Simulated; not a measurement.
# Sn2Ir: course of a relaxation

The calculation used DFT r2SCAN, scalar-relativistic, plane waves, PAW. Settings: 500 eV cutoff, 8×8×6 k-mesh, Gaussian smearing of 0.10 eV, no spin polarisation.

What was changed: biaxial strain in the a-b plane, c and atoms relaxed: -1.5 %.

Spin–orbit coupling is left out, which can shift energies with elements as heavy as these.

Command:

```bash
dft run input.yaml --threads 1 --pin off --max-ram 2560MiB --backend cpu --events-out ev --progress --plain --runs-dir out
```

Input:

```yaml
crystal:
  lattice:
    - [3.134693188, 3.134693188, 0.0]
    - [-3.134693188, 3.134693188, 0.0]
    - [0.0, 0.0, 6.4221429984]
  atoms:
    - { symbol: Sn, position: [0.0, 0.5, 0.75] }
    - { symbol: Sn, position: [0.5, 0.0, 0.75] }
    - { symbol: Sn, position: [0.5, 0.0, 0.25] }
    - { symbol: Sn, position: [0.0, 0.5, 0.25] }
    - { symbol: Ir, position: [0.0, 0.0, 0.0] }
    - { symbol: Ir, position: [0.5, 0.5, 0.5] }
basis:
  ecutwfc: 500
kpoints:
  mp_grid: { grid: [8, 8, 6] }
hamiltonian:
  xc: r2scan
scf:
  occupations: { method: gaussian, width: 0.1 }
output:
  forces: true
  stress: true
  eigenvalues: true
relax:
  adjacent_minimum: "off"
  f_tol: 0.008
  max_steps: 40
  cell: { stress_tol: 0.015, fix: [a, b, gamma] }
```

F is the free energy. Steps run on the plane waves of an earlier cell, but the last one, and at times one on the way, on a freshly chosen basis, so a repeated geometry can differ a little in energy. The held parts of the cell keep their stress, so P needn't end at zero.

Steps:

```
step F − F(1) (eV) largest force component (eV/Å) V (Å³/atom) P (GPa)
   1         0.0000                           0.000       21.035     2.95
   2         0.0073                           0.000       21.512    -0.05
   3        -0.0056                           0.000       21.237     1.62
   4        -0.0057                           0.000       21.225     1.69
   5        -0.0059                           0.000       21.225     1.69
```

Relaxed structure:

```yaml
crystal:
  lattice:
    - [3.13469, 3.13469, 0.00000]
    - [-3.13469, 3.13469, 0.00000]
    - [0.00000, 0.00000, 6.48004]
  atoms:
    - { symbol: Sn, position: [0.00000, 0.50000, 0.75000] }
    - { symbol: Sn, position: [0.50000, 0.00000, 0.75000] }
    - { symbol: Sn, position: [0.50000, 0.00000, 0.25000] }
    - { symbol: Sn, position: [0.00000, 0.50000, 0.25000] }
    - { symbol: Ir, position: [0.00000, 0.00000, 0.00000] }
    - { symbol: Ir, position: [0.50000, 0.50000, 0.50000] }
```

The structure is tetragonal, space group I4/mmm (No. 139). Conventional cell: a = 4.433 Å, b = 4.433 Å, c = 6.480 Å, α = 90.00°, β = 90.00°, γ = 90.00°. Sn (site symmetry -4m2) is surrounded by 4 Ir at 2.75 Å and 4 Sn at 3.13 Å. Ir (site symmetry 4/mmm) is surrounded by 8 Sn at 2.75 Å.

The run converged. Time: 4.8 min on 1 thread of Arm Neoverse V1 (shared host), peak memory 0.88 GiB.